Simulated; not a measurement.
## Two runs on NbRu

The geometry is COD entry 1538200, unchecked; take it as a test cell. The listed cell was then made from it by scaling, straining or moving an atom.

First run: DFT, PBE, PAW with the program's default frozen-core files, scalar-relativistic.

Command: `dft run input.yaml --threads 1 --pin off --max-ram 2048MiB --backend cpu --events-out ev --progress --plain --runs-dir out` The run took about 3.2 s on 1 thread of a shared machine.

```yaml
crystal:
  lattice:
    - [3.0588384673, 0.0, 0.0]
    - [0.0, 3.0588384673, 0.0]
    - [0.0, 0.0, 3.4462913398]
  atoms:
    - { symbol: Nb, position: [0.0, 0.0, 0.0] }
    - { symbol: Ru, position: [0.5, 0.5, 0.5] }
kpoints:
  mp_grid: { grid: [11, 11, 10] }
scf:
  occupations: { method: fermi_dirac, width: 0.05 }
hamiltonian:
  xc: pbe
  pseudopotentials: { kind: paw }
output:
  forces: true
  stress: true
  eigenvalues: true
  efg: { contact_densities: true }
```

Result: converged; pressure -1.91 GPa; 6 SCF iterations.

Spin polarisation is left out, and whether a magnetic state lies lower isn't shown here.

A second input differs as follows:

```diff
@@ -5,5 +5,5 @@
     - [0.0, 0.0, 3.4462913398]
   atoms:
-    - { symbol: Nb, position: [0.0, 0.0, 0.0] }
+    - { symbol: Nb, position: [0.0, 0.0, 0.0], spin: 2.0 }
     - { symbol: Ru, position: [0.5, 0.5, 0.5] }
 kpoints:
@@ -11,4 +11,5 @@
 scf:
   occupations: { method: fermi_dirac, width: 0.05 }
+  max_iter: 100
 hamiltonian:
   xc: pbe
```

Task: What is wrong with it, and what does the program do?

Result: The fault is a moment without spin polarisation. The run refused before any iteration. The log ends:
```
Error: inconsistent input (magnetization.spin_polarized): false but per-atom `spin:`, `per_species`, `initial_magnetization`, `magnetic_field`, or `spin_locking` is set
```
